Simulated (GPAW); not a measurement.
# TaTi3 (Fm-3m) in GPAW: notebook

Runs on TaTi3. Level: PBEsol. Tasks: relaxation of cell and atoms.

Program: GPAW 26.7.0. These are calculated values, not measurements. Logs are shortened: lines on timing, memory, paths and dates and some standing lists are left out, and cuts for length are marked. The log counts tension as positive stress, the text compression.

## 1. Starting point

Symmetry: Fm-3m, No. 225, cubic system. Conventional cell: a = 6.533 Å, b = 6.533 Å, c = 6.533 Å, α = 90.00°, β = 90.00°, γ = 90.00°. Ta (site symmetry m-3m) is surrounded by 8 Ti at 2.83 Å. Ti (site symmetry m-3m) has 8 Ti at 2.83 Å as nearest neighbours. Ti (site symmetry -43m) has 4 Ti at 2.83 Å and 4 Ta at 2.83 Å as nearest neighbours.

The cell comes from a database or a generator and needn't be the stable form of this composition.

## 2. Relaxation of cell and atoms, PBEsol, target pressure 20 GPa, at which the enthalpy is minimised

Contents of run.py:

```python
from ase import Atoms
from ase.filters import FrechetCellFilter
from ase.io import write
from ase.optimize import BFGS
from ase.units import GPa
from gpaw import GPAW, PW, setup_paths

setup_paths.insert(0, '.')

atoms = Atoms(['Ta', 'Ti', 'Ti', 'Ti'],
              cell=[[0.0, 3.266528, 3.266528],
                    [3.266528, 0.0, 3.266528],
                    [3.266528, 3.266528, 0.0]],
              scaled_positions=[[0.0, 0.0, 0.0],
                                [0.5, 0.5, 0.5],
                                [0.75, 0.75, 0.75],
                                [0.25, 0.25, 0.25]],
              pbc=True)

calc = GPAW(mode=PW(600),
            xc='PBEsol',
            kpts={'size': (6, 6, 6), 'gamma': True},
            occupations={'name': 'fermi-dirac', 'width': 0.05},
            nbands=45,
            convergence={'density': 1e-05, 'forces': 0.0001},
            maxiter=150,
            txt='gpaw.txt')
atoms.calc = calc
opt = BFGS(FrechetCellFilter(atoms, scalar_pressure=20 * GPa), trajectory='relax.traj', logfile='-')
done = opt.run(fmax=0.02, steps=60)
calc.write('gs.gpw')
write('result.traj', atoms)
print('Converged:', done)
print('Cell:', atoms.cell.cellpar().round(4))
print('Volume:', round(atoms.get_volume(), 4))
print(atoms.get_scaled_positions().round(5))
```

Potentials or basis: PAW data sets generated in the run's folder for this functional, pw.

Run with:

```sh
$ gpaw-setup -f PBEsol Ta Ti
$ OMP_NUM_THREADS=1 python run.py
```

gpaw.txt:

```text
__  _  _
 | _ |_)|_||  |
 |__||  | ||/\| - 26.7.0

Input parameters:
  mode=PW(ecut=600.0),
  convergence={'density': 1e-05, 'forces': 0.0001},
  kpts=MonkhorstPack(size=(6, 6, 6), gamma=True),
  maxiter=150,
  nbands=45,
  occupations=Occupations(name='fermi-dirac', width=0.05),
  xc=XC(name='PBEsol')

Diagonalizing LCAO Hamiltonian
Converting LCAO to pw mode

                      Ti

                 Ti

            Ti

       Ta

Atoms  # Å, Bohr magnetons
|   | symbol |        x |        y |        z |    initial magnetic moments |
|---|--------|----------|----------|----------|-----------------------------|
| 0 |     Ta | 0.000000 | 0.000000 | 0.000000 | ( 0.0000,  0.0000,  0.0000) |
| 1 |     Ti | 3.266528 | 3.266528 | 3.266528 | ( 0.0000,  0.0000,  0.0000) |
| 2 |     Ti | 4.899792 | 4.899792 | 4.899792 | ( 0.0000,  0.0000,  0.0000) |
| 3 |     Ti | 1.633264 | 1.633264 | 1.633264 | ( 0.0000,  0.0000,  0.0000) |

Unit cell  # Å
| periodic |        x |        y |        z |  lengths |    angles |
|----------|----------|----------|----------|----------|-----------|
|      yes | 0.000000 | 3.266528 | 3.266528 | 4.619568 | 60.000000 |
|      yes | 3.266528 | 0.000000 | 3.266528 | 4.619568 | 60.000000 |
|      yes | 3.266528 | 3.266528 | 0.000000 | 4.619568 | 60.000000 |

Number of symmetries: 48
Symmetry operations  # r_c * U_cc + t_c -> r_c
|    | kind |            matrix            |
|----|------|------------------------------|
|  0 |  σ   |  1, 0, 0,  1, 0,-1,  1,-1, 0 |
|  1 |  C2  |  1, 0, 0,  1,-1, 0,  1, 0,-1 |
|  2 |  E   |  1, 0, 0,  0, 1, 0,  0, 0, 1 |
|  3 |  σ   |  1, 0, 0,  0, 0, 1,  0, 1, 0 |
|  4 |  C4  |  1, 0,-1,  1, 0, 0,  1,-1, 0 |
|  5 |  S6  |  1, 0,-1,  1,-1, 0,  1, 0, 0 |
|  6 |  σ   |  1, 0,-1,  0, 1,-1,  0, 0,-1 |
|  7 |  C3  |  1, 0,-1,  0, 0,-1,  0, 1,-1 |
|  8 |  S6  |  1,-1, 0,  1, 0, 0,  1, 0,-1 |
[... 236 lines left out ...]
Stress tensor  # eV/Ang^3
|         x |         y |         z |
|-----------|-----------|-----------|
|  0.032475 |  0.000000 | -0.000000 |
|  0.000000 |  0.032475 | -0.000000 |
| -0.000000 | -0.000000 |  0.032475 |

Forces  # eV/Ang
|        x |        y |        z |
|----------|----------|----------|
|  0.00000 |  0.00000 |  0.00000 |  # Ta   0
| -0.00000 |  0.00000 |  0.00000 |  # Ti   1
| -0.00000 | -0.00000 | -0.00000 |  # Ti   2
|  0.00000 |  0.00000 |  0.00000 |  # Ti   3

Interpolating wave functions to new cell
[... 7 lines left out ...]
       Ta

Atoms  # Å, Bohr magnetons
[... 26 lines left out ...]
|  8 |  S6  |  1,-1, 0,  1, 0, 0,  1, 0,-1 |
[... 231 lines left out ...]
No gap
No difference between direct/indirect transitions

Stress tensor  # eV/Ang^3
|        x |        y |        z |
|----------|----------|----------|
| 0.009881 | 0.000000 | 0.000000 |
| 0.000000 | 0.009881 | 0.000000 |
| 0.000000 | 0.000000 | 0.009881 |

Forces  # eV/Ang
|        x |        y |       z |
|----------|----------|---------|
| -0.00000 |  0.00000 | 0.00000 |  # Ta   0
| -0.00000 | -0.00000 | 0.00000 |  # Ti   1
|  0.00000 |  0.00000 | 0.00000 |  # Ti   2
| -0.00000 |  0.00000 | 0.00000 |  # Ti   3

Interpolating wave functions to new cell
[... 7 lines left out ...]
       Ta

Atoms  # Å, Bohr magnetons
|   | symbol |         x |        y |         z |    initial magnetic moments |
|---|--------|-----------|----------|-----------|-----------------------------|
| 0 |     Ta | -0.000000 | 0.000000 | -0.000000 | ( 0.0000,  0.0000,  0.0000) |
| 1 |     Ti |  3.082051 | 3.082051 |  3.082051 | ( 0.0000,  0.0000,  0.0000) |
| 2 |     Ti |  4.623076 | 4.623076 |  4.623076 | ( 0.0000,  0.0000,  0.0000) |
| 3 |     Ti |  1.541025 | 1.541025 |  1.541025 | ( 0.0000,  0.0000,  0.0000) |

Unit cell  # Å
| periodic |         x |        y |         z |  lengths |    angles |
|----------|-----------|----------|-----------|----------|-----------|
|      yes | -0.000000 | 3.082051 |  3.082051 | 4.358678 | 60.000000 |
|      yes |  3.082051 | 0.000000 |  3.082051 | 4.358678 | 60.000000 |
|      yes |  3.082051 | 3.082051 | -0.000000 | 4.358678 | 60.000000 |

Number of symmetries: 48
Symmetry operations  # r_c * U_cc + t_c -> r_c
|    | kind |            matrix            |
|----|------|------------------------------|
|  0 |  σ   |  1, 0, 0,  1, 0,-1,  1,-1, 0 |
|  1 |  C2  |  1, 0, 0,  1,-1, 0,  1, 0,-1 |
|  2 |  E   |  1, 0, 0,  0, 1, 0,  0, 0, 1 |
|  3 |  σ   |  1, 0, 0,  0, 0, 1,  0, 1, 0 |
|  4 |  C4  |  1, 0,-1,  1, 0, 0,  1,-1, 0 |
|  5 |  S6  |  1, 0,-1,  1,-1, 0,  1, 0, 0 |
|  6 |  σ   |  1, 0,-1,  0, 1,-1,  0, 0,-1 |
|  7 |  C3  |  1, 0,-1,  0, 0,-1,  0, 1,-1 |
|  8 |  S6  |  1,-1, 0,  1, 0, 0,  1, 0,-1 |
[... 236 lines left out ...]
Stress tensor  # eV/Ang^3
|         x |         y |         z |
|-----------|-----------|-----------|
| -0.136365 | -0.000000 | -0.000000 |
| -0.000000 | -0.136365 |  0.000000 |
| -0.000000 |  0.000000 | -0.136365 |

Forces  # eV/Ang
|        x |       y |        z |
|----------|---------|----------|
| -0.00000 | 0.00000 | -0.00000 |  # Ta   0
| -0.00000 | 0.00000 | -0.00000 |  # Ti   1
| -0.00000 | 0.00000 |  0.00000 |  # Ti   2
|  0.00000 | 0.00000 |  0.00000 |  # Ti   3

Interpolating wave functions to new cell
[... 7 lines left out ...]
       Ta

Atoms  # Å, Bohr magnetons
|   | symbol |         x |        y |         z |    initial magnetic moments |
|---|--------|-----------|----------|-----------|-----------------------------|
| 0 |     Ta | -0.000000 | 0.000000 | -0.000000 | ( 0.0000,  0.0000,  0.0000) |
| 1 |     Ti |  3.092343 | 3.092343 |  3.092343 | ( 0.0000,  0.0000,  0.0000) |
| 2 |     Ti |  4.638514 | 4.638514 |  4.638514 | ( 0.0000,  0.0000,  0.0000) |
| 3 |     Ti |  1.546171 | 1.546171 |  1.546171 | ( 0.0000,  0.0000,  0.0000) |

Unit cell  # Å
| periodic |         x |        y |         z |  lengths |    angles |
|----------|-----------|----------|-----------|----------|-----------|
|      yes | -0.000000 | 3.092343 |  3.092343 | 4.373233 | 60.000000 |
|      yes |  3.092343 | 0.000000 |  3.092343 | 4.373233 | 60.000000 |
|      yes |  3.092343 | 3.092343 | -0.000000 | 4.373233 | 60.000000 |

Number of symmetries: 48
Symmetry operations  # r_c * U_cc + t_c -> r_c
|    | kind |            matrix            |
|----|------|------------------------------|
|  0 |  σ   |  1, 0, 0,  1, 0,-1,  1,-1, 0 |
|  1 |  C2  |  1, 0, 0,  1,-1, 0,  1, 0,-1 |
|  2 |  E   |  1, 0, 0,  0, 1, 0,  0, 0, 1 |
|  3 |  σ   |  1, 0, 0,  0, 0, 1,  0, 1, 0 |
|  4 |  C4  |  1, 0,-1,  1, 0, 0,  1,-1, 0 |
|  5 |  S6  |  1, 0,-1,  1,-1, 0,  1, 0, 0 |
|  6 |  σ   |  1, 0,-1,  0, 1,-1,  0, 0,-1 |
|  7 |  C3  |  1, 0,-1,  0, 0,-1,  0, 1,-1 |
|  8 |  S6  |  1,-1, 0,  1, 0, 0,  1, 0,-1 |
[... 234 lines left out ...]
Stress tensor  # eV/Ang^3
|         x |         y |         z |
|-----------|-----------|-----------|
| -0.124070 | -0.000000 |  0.000000 |
| -0.000000 | -0.124070 |  0.000000 |
|  0.000000 |  0.000000 | -0.124070 |

Forces  # eV/Ang
|       x |        y |        z |
|---------|----------|----------|
| 0.00000 |  0.00000 |  0.00000 |  # Ta   0
| 0.00000 |  0.00000 | -0.00000 |  # Ti   1
| 0.00000 | -0.00000 | -0.00000 |  # Ti   2
| 0.00000 | -0.00000 |  0.00000 |  # Ti   3

# Writing to gs.gpw (mode='')
```

Run time: 2.2 min. Hardware: 1 thread of Arm Neoverse V2, shared host; peak memory 0.26 GiB.

Results:

- Free energy: -31.3094 eV
- Relaxed volume: 14.79 Å³/atom
- Relaxed cell: a = 4.373 Å, b = 4.373 Å, c = 4.373 Å, α = 60.00°, β = 60.00°, γ = 60.00°
- Space group after relaxing (to 0.05 Å): Fm-3m (No. 225)
- Energy change on relaxing (the enthalpy is what falls): +109.2 meV/atom
- Ionic steps: 4
- Pressure after relaxing: 19.9 GPa
- Band gap on the k mesh: none (metal or under the smearing width)

Step by step:
| step | energy change (eV) | largest force (eV/Å) | pressure (GPa) | volume (Å³) |
| --- | --- | --- | --- | --- |
| 1 | 0.0000 | 0.0000 | -5.20 | 69.71 |
| 2 | -0.0343 | 0.0000 | -1.58 | 67.69 |
| 3 | 0.5152 | 0.0000 | 21.85 | 58.55 |
| 4 | 0.4368 | 0.0000 | 19.88 | 59.14 |

Final structure:
```xyz
4
Lattice="0.0000 3.0923 3.0923 3.0923 0.0000 3.0923 3.0923 3.0923 0.0000" Properties=species:S:1:pos:R:3 pbc="T T T"
Ta    0.0000    0.0000    0.0000
Ti    3.0923    3.0923    3.0923
Ti    4.6385    4.6385    4.6385
Ti    1.5462    1.5462    1.5462
```

Levels at points of the mesh, in eV from the Fermi level:
| k point | band 21 | band 22 | band 23 | band 24 | band 25 | band 26 | band 27 | band 28 |
| --- | --- | --- | --- | --- | --- | --- | --- | --- |
| (0.00, 0.00, 0.00) | -1.26 | -1.26 | -0.53 | -0.53 | -0.53 | 1.01 | 1.01 | 1.01 |
| (0.50, 0.50, 0.00) | -1.01 | -1.01 | -0.77 | -0.29 | 1.40 | 1.40 | 1.44 | 1.44 |
| (0.50, 0.50, 0.50) | -1.05 | -1.05 | -0.99 | -0.78 | -0.78 | -0.47 | -0.29 | -0.29 |

Caveat: the real-space grid changes only in steps as the cell moves; the volume moved by over 15 % at a fixed basis, so the end points are rough.

## 3. Relaxation of cell and atoms, PBEsol, target pressure 30 GPa, at which the enthalpy is minimised

run.py: that of step 2 with these lines changed.

```diff
@@ -28,3 +28,3 @@
 atoms.calc = calc
-opt = BFGS(FrechetCellFilter(atoms, scalar_pressure=20 * GPa), trajectory='relax.traj', logfile='-')
+opt = BFGS(FrechetCellFilter(atoms, scalar_pressure=30 * GPa), trajectory='relax.traj', logfile='-')
 done = opt.run(fmax=0.02, steps=60)
```

Potentials or basis: PAW data sets generated in the run's folder for this functional, pw.

Run with:

```sh
$ gpaw-setup -f PBEsol Ta Ti
$ OMP_NUM_THREADS=1 python run.py
```

It took 2.5 min on 1 thread of Arm Neoverse V2, shared host; peak memory 0.26 GiB.

It converged, with:

```yaml
Free_energy: -30.8693 eV
Relaxed_volume: 14.10 Å³/atom
Relaxed_cell: a = 4.304 Å, b = 4.304 Å, c = 4.304 Å, α = 60.00°, β = 60.00°, γ = 60.00°
Space_group_after_relaxing_to_0.05_Å: Fm-3m (No. 225)
Energy_change_on_relaxing_the_enthalpy_is_what_falls: +218.0 meV/atom
Ionic_steps: 5
Pressure_after_relaxing: 30.0 GPa
Band_gap_on_the_k_mesh: none (metal or under the smearing width)
```

Step by step:
```csv
step,energy change (eV),largest force (eV/Å),pressure (GPa),volume (Å³)
1,0.0000,0.0000,-5.20,69.71
2,-0.0354,0.0000,-0.05,66.91
3,0.6601,0.0000,25.29,57.59
4,0.8964,0.0000,30.51,56.26
5,0.8718,0.0000,29.99,56.38
```

Final structure:
```cif
data_structure
_symmetry_space_group_name_H-M 'P 1'
_symmetry_Int_Tables_number 1
_cell_length_a 4.3041
_cell_length_b 4.3041
_cell_length_c 4.3041
_cell_angle_alpha 60.000
_cell_angle_beta 60.000
_cell_angle_gamma 60.000
_cell_volume 56.38
loop_
_atom_site_label
_atom_site_type_symbol
_atom_site_fract_x
_atom_site_fract_y
_atom_site_fract_z
_atom_site_occupancy
Ta1 Ta 0.00000 0.00000 0.00000 1
Ti1 Ti 0.50000 0.50000 0.50000 1
Ti2 Ti 0.75000 0.75000 0.75000 1
Ti3 Ti 0.25000 0.25000 0.25000 1
```

Levels at points of the mesh, in eV from the Fermi level:
| k point | band 20 | band 21 | band 22 | band 23 | band 24 | band 25 | band 26 | band 27 | band 28 | band 29 |
| --- | --- | --- | --- | --- | --- | --- | --- | --- | --- | --- |
| (0.00, 0.00, 0.00) | -1.29 | -1.29 | -1.29 | -0.53 | -0.53 | -0.53 | 1.03 | 1.03 | 1.03 | 3.45 |
| (0.50, 0.50, 0.00) | -2.42 | -1.12 | -1.12 | -0.89 | -0.41 | 1.46 | 1.46 | 1.50 | 1.50 | 2.23 |
| (0.50, 0.50, 0.50) | -1.79 | -1.11 | -1.11 | -1.06 | -0.88 | -0.88 | -0.52 | -0.35 | -0.35 | 3.39 |

Caveat: the real-space grid changes only in steps as the cell moves; the volume moved by over 15 % at a fixed basis, so the end points are rough. The run has no spin-orbit coupling, so splittings on Ta are missing.

## 4. The reference run

An earlier run on the cell as given: functional PBEsol; potentials or basis PAW data sets generated in the run's folder for this functional; cutoff 600 eV; basis pw; k mesh 7 × 7 × 7; occupations fermi-dirac, width 0.05 eV; no spin polarisation.

- Pressure: -5.3 GPa
- Band gap on the k mesh: none (metal or under the smearing width)

## 5. Overview

| task | cell | k mesh | optimizer | fmax | max steps | target pressure | convergence | gap on the mesh (eV) | pressure (GPa) |
| --- | --- | --- | --- | --- | --- | --- | --- | --- | --- |
| relaxation of cell and atoms | relaxed to 20 GPa | 6 × 6 × 6 | BFGS | 0.02 eV/Å | 60 | 20 GPa | density=1e-05 forces=0.0001 | none | 19.9 |
| relaxation of cell and atoms | relaxed to 30 GPa | 6 × 6 × 6 | BFGS | 0.02 eV/Å | 60 | 30 GPa | density=1e-05 forces=0.0001 | none | 30.0 |
| single point | as given | 7 × 7 × 7 | - | - | - | - | - | none | -5.3 |

Alike in all rows: level PBEsol; potentials or basis PAW data sets generated in the run's folder for this functional, pw; no spin polarisation; cutoff (eV) 600; smearing fermi-dirac 0.05 eV.

Caveats: the real-space grid changes only in steps as the cell moves (some runs); the volume moved by over 15 % at a fixed basis, so the end points are rough (some runs).

Total energies depend on the potentials used, so only differences within one code and one set of settings carry meaning.
